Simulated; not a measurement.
Wires are cut from relaxed bulk TiPt (Pm-3m, 16.07 Å³/atom, gap on the mesh 0.00 eV); atoms and period are relaxed, and energies count from that bulk.

Method: DFT PBE, scalar-relativistic, plane waves, PAW.

Plane waves to 420 eV, a k mesh through Γ of 1×1×7 on the computed 10-atom cell and Gaussian smearing (0.05 eV); no spin polarisation.

Start ([110] wire, 10 host atoms a period):

```yaml
crystal:
  lattice:
    - [13.50000, 0.00000, 0.00000]
    - [0.00000, 14.10000, 0.00000]
    - [0.00000, 0.00000, 4.49620]
  atoms:
    - { symbol: Ti, position: [0.50000, 0.55637, 0.00000] }
    - { symbol: Ti, position: [0.50000, 0.33089, 0.00000] }
    - { symbol: Ti, position: [0.33347, 0.55637, 0.50000] }
    - { symbol: Ti, position: [0.66653, 0.55637, 0.50000] }
    - { symbol: Ti, position: [0.66653, 0.33089, 0.50000] }
    - { symbol: Pt, position: [0.33347, 0.44363, 0.00000] }
    - { symbol: Pt, position: [0.66653, 0.66911, 0.00000] }
    - { symbol: Pt, position: [0.66653, 0.44363, 0.00000] }
    - { symbol: Pt, position: [0.50000, 0.66911, 0.50000] }
    - { symbol: Pt, position: [0.50000, 0.44363, 0.50000] }
```

Relax it.

The free energy falls by 280 meV/atom.

```
excess energy (eV per host atom) : 1.046
line energy (eV/Å)               : 2.410
period (Å)                       : 4.338
gap on the mesh (eV)             : 0
```

Relaxed structure:
```yaml
crystal:
  lattice:
    - [13.50000, 0.00000, 0.00000]
    - [0.00000, 14.10000, 0.00000]
    - [0.00000, 0.00000, 4.33781]
  atoms:
    - { symbol: Ti, position: [0.48532, 0.57030, 0.00000] }
    - { symbol: Ti, position: [0.53511, 0.36845, 0.00000] }
    - { symbol: Ti, position: [0.33284, 0.55177, 0.50000] }
    - { symbol: Ti, position: [0.63642, 0.53289, 0.50000] }
    - { symbol: Ti, position: [0.68595, 0.34998, 0.50000] }
    - { symbol: Pt, position: [0.34043, 0.46267, 0.00000] }
    - { symbol: Pt, position: [0.65412, 0.63299, 0.00000] }
    - { symbol: Pt, position: [0.70381, 0.43947, 0.00000] }
    - { symbol: Pt, position: [0.48264, 0.66195, 0.50000] }
    - { symbol: Pt, position: [0.47641, 0.42952, 0.50000] }
```

Spin-orbit coupling is left out, which matters for the bands of heavy elements.

Each run keeps its start's symmetry and one magnetic start, so lower states can exist.

The run took 6.1 min on 4 threads of Arm Neoverse V1, with other jobs on the host, peak memory 1.7 GiB.